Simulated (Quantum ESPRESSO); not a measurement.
## MgRh under changes of volume

One of the cells (14.884 Å³/atom); the others are scaled copies at fixed shape and fractional positions:

```
CELL_PARAMETERS angstrom
3.09920 0.00000 0.00000
0.00000 3.09920 0.00000
0.00000 0.00000 3.09920
ATOMIC_POSITIONS crystal
Rh 0.50000 0.50000 0.50000
Mg 0.00000 0.00000 0.00000
```

```yaml
Program: Quantum ESPRESSO 7.5
Functional: PBE
Potentials_or_basis: SSSP 1.3 efficiency PBE
Cutoff: 816 eV
Density_cutoff: 5987 eV
k_mesh: 9 × 9 × 9
Occupations: fermi-dirac, width 0.05 eV
Spin: no spin polarisation
```

```csv
volume (Å³/atom),energy over the lowest point (meV/atom),pressure (GPa)
13.991,38.90,11.0
14.289,20.93,7.7
14.586,?,?
14.884,2.07,2.0
15.182,0.00,-0.4
15.479,2.19,-2.5
15.777,8.20,-4.5
```

Task: What does the run at 14.586 Å³/atom give?

Result: Energy over the lowest point 8.85 meV/atom; pressure 4.7 GPa.

Worked out: A Birch-Murnaghan fit of order 3 (a polynomial in V^(-2/3)) to the other rows has its minimum at 15.17 Å³/atom with B0 = V·E''(V) = 117 GPa and B' = 4.5. It gives 8.88 meV/atom at 14.586 Å³/atom, against the run's 8.85, and -dE/dV = 5.0 GPa, against 4.7.

Energies are extrapolated to zero smearing.

Timing: 7 timed runs behind this (PBE single point; inputs of 2 atoms) took 11 to 13 s of wall time each (median 12 s), on one thread of Arm Neoverse V1. Launch command: `OMP_NUM_THREADS=1 pw.x -in pw.in > pw.out`. The hosts were shared with other jobs.
